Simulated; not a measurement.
What does this script print? It uses the DFT code, driven from Python.

`mn3h2o6.yaml`
```yaml
crystal:
  lattice:
    - [7.373813, -1.443587, 0.0]
    - [7.373813, 1.443587, 0.0]
    - [-0.028002, 0.0, 4.580778]
  atoms:
    - { symbol: Mn, position: [0.0, 0.0, 0.5], spin: 5.2 }
    - { symbol: Mn, position: [0.644923, 0.644923, 0.972441], spin: 5.2 }
    - { symbol: Mn, position: [0.355077, 0.355077, 0.027559], spin: 5.2 }
    - { symbol: H, position: [0.818584, 0.818584, 0.595412] }
    - { symbol: H, position: [0.181416, 0.181416, 0.404588] }
    - { symbol: O, position: [0.455142, 0.455142, 0.725203] }
    - { symbol: O, position: [0.544858, 0.544858, 0.274797] }
    - { symbol: O, position: [0.885886, 0.885886, 0.280166] }
    - { symbol: O, position: [0.114114, 0.114114, 0.719834] }
    - { symbol: O, position: [0.795371, 0.795371, 0.798447] }
    - { symbol: O, position: [0.204629, 0.204629, 0.201553] }
magnetization:
  spin_polarized: true
kpoints:
  mp_grid: { grid: [8, 8, 5] }
hamiltonian:
  xc: pbesol
scf:
  occupations: { method: cold, width: 0.1 }
basis:
  ecutwfc: 510
output:
  forces: true
  stress: true
md:
  timestep: 1.0
  n_steps: 500
  ensemble: nvt_langevin
  temperature: 300.0
```

`convert_mn3h2o6.py`
```python
import dft as az


def main() -> None:
    job = az.Calculation.from_yaml("mn3h2o6.yaml")
    print(job.to_python())


if __name__ == "__main__":
    main()
```

Output of `python convert_mn3h2o6.py`:
```text
(
    az.Lattice.of(((7.373813, -1.443587, 0.0), (7.373813, 1.443587, 0.0), (-0.028002, 0.0, 4.580778)))
    .atom("Mn", (0.0, 0.0, 0.5), moment=5.2)
    .atom("Mn", (0.644923, 0.644923, 0.972441), moment=5.2)
    .atom("Mn", (0.355077, 0.355077, 0.027559), moment=5.2)
    .atom("H", (0.818584, 0.818584, 0.595412))
    .atom("H", (0.181416, 0.181416, 0.404588))
    .atom("O", (0.455142, 0.455142, 0.725203))
    .atom("O", (0.544858, 0.544858, 0.274797))
    .atom("O", (0.885886, 0.885886, 0.280166))
    .atom("O", (0.114114, 0.114114, 0.719834))
    .atom("O", (0.795371, 0.795371, 0.798447))
    .atom("O", (0.204629, 0.204629, 0.201553))
    .calculation()
    .basis(cutoff=510.0)
    .kpoints(8, 8, 5)
    .functional("pbesol")
    .spin("collinear")
    .occupations(method="cold", width=0.1)
    .md(timestep=1.0, steps=500, ensemble="nvt_langevin", temperature=300.0)
    .forces()
    .stress()
)
```

The input is only written out: it wasn't run, and its settings aren't tested. The structure comes from a database and needn't be a stable phase.

The run behind this (11 atoms in its input) needed 0.3 s on one thread of Intel Xeon 6975P-C (Granite Rapids). The host was shared, and the program was a development build.
